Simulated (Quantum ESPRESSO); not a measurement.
Crystal: HgS.

```
CELL_PARAMETERS angstrom
0.00000 2.92585 2.92585
2.92585 0.00000 2.92585
2.92585 2.92585 0.00000
ATOMIC_POSITIONS crystal
Hg 0.00000 0.00000 0.00000
S 0.75000 0.75000 0.75000
```

Measurements of this composition are mostly on another form, of space group No. 152.

Base run:

| Quantity | Value |
| --- | --- |
| Program | Quantum ESPRESSO 7.5 |
| Functional | LDA |
| Potentials or basis | PseudoDojo 0.4.1 SR LDA standard |
| Cutoff | 816 eV |
| Density cutoff | 3265 eV |
| k mesh | 8 × 8 × 8 |
| Occupations | fermi-dirac, width 0.05 eV |
| Spin | no spin polarisation |

Its results: band gap on the k mesh none (metal or under the smearing width); pressure -1.5 GPa.

Problem. The run is repeated on the same cell with these changes: functional from LDA to PBEsol; potentials or basis from PseudoDojo 0.4.1 SR LDA standard to PseudoDojo 0.4.1 SR PBEsol standard; cutoff from 816 eV to 898 eV; density cutoff from 3265 eV to 3592 eV. What comes out?

Solution. Band gap on the k mesh none (metal or under the smearing width); pressure 0.7 GPa.

Caveats: spin-orbit coupling is left out, which moves the levels of the heavy elements.

Wall-clock times with 2 atoms in the input: LDA band structure, 60 s; PBEsol band structure, 84 s. They ran on one thread of Arm Neoverse V1. This isn't a like-for-like benchmark. The hosts were shared, so the times are rough.
